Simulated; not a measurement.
Equilibrium volume of YHg by functional

```
Y Hg
1.0
     3.68200    0.00000    0.00000
     0.00000    3.68200    0.00000
     0.00000    0.00000    3.68200
Y Hg
1 1
Cartesian
  1.8410 1.8410 1.8410
  0.0000 0.0000 0.0000
```

Conventional cell: a = 3.682 Å, b = 3.682 Å, c = 3.682 Å, α = 90.00°, β = 90.00°, γ = 90.00°. Y (atom 1) is surrounded by 8 Hg at 3.19 Å. Hg (atom 2) has 8 Y at 3.19 Å as nearest neighbours.

The cell is COD entry 1523310, as deposited and not checked against the literature; nothing was relaxed.

Spin polarisation is left out, and whether a magnetic state lies lower isn't shown here.

Spin–orbit coupling is left out, though it moves levels of the heavy atoms by tenths of an eV or more.

All-electron LAPW, scalar-relativistic.

The runs use a Γ-centred 11×11×11 k mesh, Fermi–Dirac smearing of 0.08 eV, basis error target 0.25 meV/atom, no spin polarisation.

With PBE, a Birch–Murnaghan fit over five volumes gives V0 = 25.88 Å³/atom, B0 = 65.3 GPa and B0′ = 4.49. At the listed cell (24.96 Å³/atom) the functionals give these pressures:

```csv
functional,P (GPa)
PBE,2.56
LDA,-3.48
PBEsol,-1.00
r²SCAN,1.37
```

(1) Taking the stiffness at this cell, B = B0 + B0′P = 76.9 GPa, to hold for all functionals, estimate each one's zero-pressure volume for this shape.

(2) A second LDA run at V/V(cell) = 1.04 gives -5.80 GPa. Use both LDA points to improve its estimate.

(3) A second PBEsol run at V/V(cell) = 0.96 gives 2.12 GPa. Use both PBEsol points to improve its estimate.

Answers

(1) Murnaghan's form from the cell, V0 = V (1 − B0′P/B)^(−1/B0′), gives LDA 23.95, PBEsol 24.64, r²SCAN 25.43 Å³/atom, against 25.88 for PBE; in length, LDA -2.5 %, PBEsol -1.6 %, r²SCAN -0.6 % from PBE. Each functional's own stiffness differs, by 20 to 30 % at times, and the shifts of volume are uncertain by as much.

(2) The mean modulus over that step is −ΔP/Δln V = 59 GPa. A Murnaghan curve with the same B0′ through both points has B0 = 80 GPa and V0 = 23.78 Å³/atom, which replaces the first estimate of 23.95.

(3) The mean modulus over that step is −ΔP/Δln V = 76 GPa. A Murnaghan curve with the same B0′ through both points has B0 = 74 GPa and V0 = 24.61 Å³/atom, which replaces the first estimate of 24.64.

Run times: 10 timed runs behind this (inputs of 2 atoms) took 24 to 38 s of wall time each (median 29 s), on one thread of Arm Neoverse V1 (where recorded). Launch command: `dft run input.yaml --threads 1 --pin off --max-ram 2048MiB --backend cpu --events-out ev --progress --plain --runs-dir out`. Some hosts were shared, so the times are rough. The program was a development build.
